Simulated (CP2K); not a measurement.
**Ni in CP2K: convergence with eps eigval**

Ni:

```
CELL_PARAMETERS angstrom
2.48412 0.00000 0.00000
1.20767 2.10289 0.00000
1.29627 0.76305 2.00849
ATOMIC_POSITIONS crystal
Ni 0.96766 0.03230 0.02185
```

The cell isn't the ideal one: cell strained at random at fixed volume.

- Program: CP2K 2026.2
- Task: single point
- Functional: PBE
- Potentials or basis: GTH_POTENTIALS Ni GTH-PBE-q18; TZVP-MOLOPT-SR-GTH basis
- Density cutoff: 8163 eV
- k mesh: 10 × 10 × 10
- Occupations: fermi-dirac, width 0.0259 eV
- Spin: collinear spin, ferromagnetic start
- Starting moments: [1.0] μB

These are the settings of the first run; the series varies eps eigval, with any setting tied to it.

Hardware: 1 thread of Intel(R) Xeon(R) Platinum 8488C (Sapphire Rapids), with other jobs on the host.

```
eps eigval  energy less the tightest run, at zero smearing (meV/atom)  pressure (GPa)  absolute moment (μB)  SCF cycles  CPU time (s)  peak memory (GiB)
    1.0E-2                                                     486.12           -0.01                  0.83          18           250                0.5
    1.0E-3                                                      21.11            8.56                  0.81          16           220                0.5
    1.0E-4                                                       1.40            9.61                  0.81          18           250                0.5
    1.0E-5                                                       0.00            9.73                  0.81          18           250                0.5
    1.0E-6                                                       0.00            9.73                  0.81          18           250                0.5
    1.0E-8                                                       0.00            9.73                  0.81          18           250               0.49
```

Against the tightest run, the energy stays within 1 meV/atom from 1.0E-5 on; the pressure stays within 0.1 GPa from 1.0E-5 on; the absolute moment stays within 0.02 μB from 1.0E-2 on. The tightest run that finished is the yardstick and may itself not be fully converged.

Caveat, for the tightest run too: the basis of atomic orbitals isn't converged, which shifts pressures, moduli and gaps.
